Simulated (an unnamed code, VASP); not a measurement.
# Cross-check of Fe2As between VASP and the unnamed code, part 3 of 3

One calculation is typed for both programs; each brings its own data sets. How far apart do they land? The structure shown comes from an earlier run, which isn't shown and may have moved the atoms alone.

VASP 6.6.1 and the unnamed code.

So far: Set-up; the unnamed code: elastic constants, LDA; VASP: elastic constants, LDA.

## (4) Comparison

Known differences besides the potentials themselves: VASP starts from the moments at which the unnamed code ended; the two LDA forms differ slightly; the data sets hold 94 valence electrons in the unnamed code (on its default PAW (the set named soft_2) files) and 42 in VASP; the cutoff is 420 eV in the unnamed code and 600 eV in VASP; VASP's log shows a relativistic correction to its local exchange, the unnamed code's none; VASP takes each elastic constant from one size of strain, the unnamed code from those that its log lists. Total energies have different zeros and are not compared.

The two programs side by side:

| quantity | unnamed code | VASP | difference |
| --- | --- | --- | --- |
| C11 (GPa) | 225.5 | 229.8 | -1.86 % |
| C22 (GPa) | 225.5 | 229.8 | -1.86 % |
| C33 (GPa) | 335.5 | 313.4 | +7.06 % |
| C12 (GPa) | 126.7 | 114.5 | +10.71 % |
| C13 (GPa) | 146.0 | 137.7 | +6.01 % |
| C23 (GPa) | 146.0 | 137.7 | +6.01 % |
| C44 (GPa) | 57.2 | 52.2 | +9.40 % |
| C55 (GPa) | 57.2 | 52.2 | +9.40 % |
| C66 (GPa) | 77.9 | 78.3 | -0.46 % |

## (5) Outcome

| Item | Value |
| --- | --- |
| difference in C12 (elastic constants, LDA) | 11 % |

In words: The difference in C12 is 11 % (elastic constants, LDA), beyond the 5 % picked in this series as the mark of a large difference. The data sets hold unlike numbers of valence electrons (94 in the unnamed code and 42 in VASP), so part of the differences may come from the potentials. What causes the difference of the elastic constants, LDA pair stays open here. Such differences can come from data sets, numerical settings and the points named under the comparisons, not from the functional's error against experiment.

What the underlying runs cost (LDA, spin-polarised, Fe2As, 6 atoms, k-mesh 4×4×4), on shared hosts:

| program | run | cutoff | hardware | wall time |
| --- | --- | --- | --- | --- |
| VASP | finite displacements and strains | 600 eV | 2 MPI ranks of Intel Xeon 6975P-C (Granite Rapids) | not given |
| unnamed code | elastic constants | 420 eV | 4 threads of AMD EPYC 9R14 (Zen 4) | 88 s |

[Hosts, paths, dates, database ids (printed as entryN), source tags and the programs' standing remarks are cut or masked in the printed files.]

[VASP runs that did not converge can be left out without a line of their own.]
